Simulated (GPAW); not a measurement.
Wanted: an ASE script for a GPAW 26.7.0 run.

| Quantity | Value |
| --- | --- |
| Task | equation of state |
| Functional | RPBE |
| Dispersion | D3(BJ) |
| Potentials or basis | the program's PAW data sets (release 1.2.1) made for this functional |
| Cutoff | 800 eV |
| Basis | pw |
| k mesh | 8 × 8 × 8 |
| Occupations | fermi-dirac, width 0.05 eV |
| Spin | no spin polarisation |
| Maxiter | 150 |
| Eos scales | [0.94, 0.96, 0.98, 1.0, 1.02, 1.04, 1.06] |

Crystal: TaC.

```
Ta C
1.0
     0.00000    2.22300    2.22300
     2.22300    0.00000    2.22300
     2.22300    2.22300    0.00000
Ta C
1 1
Direct
  0.00000 0.00000 0.00000
  0.50000 0.50000 0.50000
```

One way to write it, as run:

run.py

```python
from ase import Atoms
from ase.calculators.mixing import SumCalculator
from ase.eos import EquationOfState
from ase.io import Trajectory
from ase.units import GPa
from dftd3.ase import DFTD3
from gpaw import GPAW, PW

atoms = Atoms(['Ta', 'C'],
              cell=[[0.0, 2.223, 2.223],
                    [2.223, 0.0, 2.223],
                    [2.223, 2.223, 0.0]],
              scaled_positions=[[0.0, 0.0, 0.0],
                                [0.5, 0.5, 0.5]],
              pbc=True)

traj = Trajectory('eos.traj', 'w')
volumes, energies = [], []
for x in [0.94, 0.96, 0.98, 1.0, 1.02, 1.04, 1.06]:
    a = atoms.copy()
    a.set_cell(atoms.cell * x**(1 / 3), scale_atoms=True)
    calc = GPAW(mode=PW(800),
                xc='RPBE',
                kpts={'size': (8, 8, 8), 'gamma': True},
                occupations={'name': 'fermi-dirac', 'width': 0.05},
                nbands=19,
                convergence={'density': 1e-05, 'energy': 1e-05},
                maxiter=150,
                txt=f'eos-{x:.2f}.txt')
    a.calc = SumCalculator([calc, DFTD3(method='rpbe', damping='d3bj')])
    energies.append(a.get_potential_energy())
    volumes.append(a.get_volume())
    p = -a.get_stress()[:3].mean() / GPa
    calc.write(f'eos-{x:.2f}.gpw')
    traj.write(a)
    print(f'{x:.2f} {volumes[-1]:10.4f} A^3 {energies[-1]:14.6f} eV {p:9.3f} GPa', flush=True)

v0, e0, B = EquationOfState(volumes, energies, eos='birchmurnaghan').fit()
print(f'V0 = {v0:.4f} A^3, E0 = {e0:.6f} eV, B0 = {B / GPa:.2f} GPa')
```

Potentials or basis: the program's PAW data sets (release 1.2.1) made for this functional, pw.

Command:

```bash
$ OMP_NUM_THREADS=1 python run.py
```

It gave:

```json
{
 "Equilibrium volume": "10.09 Å³/atom (rough: see the caveat)",
 "Bulk modulus": "430 GPa (rough)"
}
```

Caveat: the minimum lies near or beyond the end of the volumes run.

Wall time 57 s on 1 thread of Intel(R) Xeon(R) 6975P-C (Granite Rapids) (shared host), peak memory 0.22 GiB.
